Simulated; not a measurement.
## EuZn2Sb2

Level of theory: DFT, PBE+U (U_eff = 6 eV on Eu 4f), scalar-relativistic, collinear spin; plane waves to 420 eV with PAW datasets, Γ-centred 6×6×4 mesh, 0.05 eV Gaussian smearing. The datasets are the program's generated set soft_2.

```xyz
5
Lattice="4.5591 0.0000 0.0000 -2.2796 3.9483 0.0000 0.0000 0.0000 7.5915" Properties=species:S:1:pos:R:3 pbc="T T T"
Eu    0.0000    0.0000    0.0000
Sb    2.2796    1.3161    5.5655
Sb    0.0000    2.6322    2.0260
Zn    2.2796    1.3161    2.7573
Zn    0.0000    2.6322    4.8342
```

The chain of runs began from a structure of the Materials Project database, expanded in volume; all values here are this work's own. Such entries can be computed or ordered models and not known phases.

Magnetic state: ferromagnetic, site spin moments Eu 6.94 μB.

The cell is relaxed to zero pressure at this level.

The cell has space group P-3m1 (read at 0.01 Å). In it the stress is -0.02, -0.02, 0.01, 0.00, 0.00, 0.00 GPa and the largest force component 0.002 eV/Å. Each change below starts from this cell, without further relaxation. Stress is in GPa, positive in compression, in the order xx, yy, zz, yz, xz, xy; energies are counted from the cell above and are free energies with the smearing's entropy, which match forces and stress in a metal.

Problem. One atom was moved along a Cartesian axis, and these forces appeared. Which atom, and about how far?
| atom | Fx (eV/Å) | Fy | Fz |
| --- | --- | --- | --- |
| Eu1 | 0.000 | 0.000 | 0.233 |
| Sb2 | 0.000 | 0.000 | 0.007 |
| Sb3 | 0.000 | 0.000 | 0.181 |
| Zn4 | 0.000 | 0.000 | -0.048 |
| Zn5 | 0.000 | 0.000 | -0.373 |

Solution. Atom 5 (Zn) is moved by 0.20 Å along z; the energy changes by 43.2 meV per cell.

Problem. What stress follows from an engineering strain of 3 % in xx, atoms carried along?

Solution. -2.46, -0.70, -0.62, 0.29, 0.00, 0.00 GPa; the energy changes by 33.1 meV per cell.
| atom | Fx (eV/Å) | Fy | Fz |
| --- | --- | --- | --- |
| Eu1 | 0.000 | 0.000 | 0.000 |
| Sb2 | 0.000 | 0.033 | -0.016 |
| Sb3 | 0.000 | -0.033 | 0.016 |
| Zn4 | 0.000 | 0.057 | -0.020 |
| Zn5 | 0.000 | -0.057 | 0.020 |
The change of the stress over the strain gives a clamped-atom stiffness of about 81 GPa for this component, a secant value that lies under the elastic constant in tension and over it in compression, by several per cent for each per cent of strain.
In a harmonic crystal the energy would rise by V(½Cε² − σ₀ε), with σ₀ the stress of the unstrained cell, = 31.7 meV, close to the run's value; the rest has the sign of the anharmonic part, which a secant stiffness overstates.

Problem. All atoms and the cell are disturbed at random:
```xyz
5
Lattice="4.5588 -0.0735 0.0033 -2.3431 4.0400 -0.0347 0.0055 -0.0636 7.5225" Properties=species:S:1:pos:R:3 pbc="T T T"
Eu    0.0019    0.0748    0.0197
Sb    2.2394    1.0939    5.3834
Sb    0.0568    2.6951    1.8977
Zn    2.2927    1.2579    2.8402
Zn   -0.1483    2.6841    4.8412
```
Give the energy change, the stress and the forces.

Solution. 324.8 meV per cell; stress -0.60, 1.29, 2.37, 0.57, -0.81, 1.12 GPa. Spin moments: Eu 6.92 μB.
```tsv
atom	Fx (eV/Å)	Fy	Fz
Eu1	0.112	-0.189	-0.046
Sb2	-0.196	1.247	1.143
Sb3	-0.295	-0.131	0.367
Zn4	0.122	0.237	-1.087
Zn5	0.257	-1.164	-0.377
```

These numbers lack spin–orbit coupling. The run wasn't fully tested for a lower electronic state. Site moments are of spin, integrated over atomic spheres. No antiparallel order was tried.

Timing: 4 timed runs behind this (inputs of 5 atoms) took 15 to 73 s of wall time each, on 4 threads of Arm Neoverse V1. Launch command: `dft run input.yaml --threads 4 --pin off --max-ram 7168MiB --backend cpu --events-out ev --progress --plain --runs-dir out`. The hosts were shared, and the program was a development build.
